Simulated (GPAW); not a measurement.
Crystal: InP.

```xyz
4
Lattice="4.1681 0.0000 0.0000 -2.0841 3.6097 0.0000 0.0000 0.0000 6.8400" Properties=species:S:1:pos:R:3 pbc="T T T"
In    0.0000    2.4065    0.0013
In    2.0841    1.2032    3.4213
P     0.0000    2.4065    2.5637
P     2.0841    1.2032    5.9837
```

Measurements of this composition are mostly on another form, of space group No. 216.

Program: GPAW 26.7.0. Alike in all runs: cell as given; k mesh 5 × 5 × 3; cutoff (eV) 600; smearing fermi-dirac 0.05 eV.

**Question.** Order these runs on this cell by their band gap on the k mesh, lowest first.
A. level TB-mBJ; potentials or basis GPAW PAW data sets for LDA (gpaw-data 1.2.1), pw; spin off
B. level LDA; potentials or basis the program's PAW data sets (release 1.2.1) made for this functional, pw; spin SOC, no magnetisation; band path GMKGALHA,LM,KH; band points 60; spin axis theta (degrees) 54.7; spin axis phi (degrees) 45; soc after scf second variation
C. level optPBE-vdW; potentials or basis GPAW PAW data sets (gpaw-data 1.2.1), pw; spin SOC, no magnetisation; band path GMKGALHA,LM,KH; band points 100; spin axis theta (degrees) 0; spin axis phi (degrees) 0; soc after scf second variation

**Answer.** B (0.38 eV), C (0.63 eV), A (1.60 eV).

Caveats: spin-orbit coupling was added after a scalar SCF, so levels and gaps hold it while energy, forces, pressure and moments don't (some runs); this program's spin-orbit splittings come out too wide for heavy elements (some runs); a model potential gives levels but no total energy (some runs); spin-orbit coupling is left out, which moves the levels of the heavy elements (some runs).

Wall time of the runs with 4 atoms in the input: TB-mBJ single point, 1.9 min; LDA band structure, 2.2 min; optPBE-vdW band structure, 3.1 min. They ran on one thread of AMD EPYC 7R43 (Zen 3). The times give a sense of scale, and aren't a controlled comparison. The hosts were shared with other jobs.
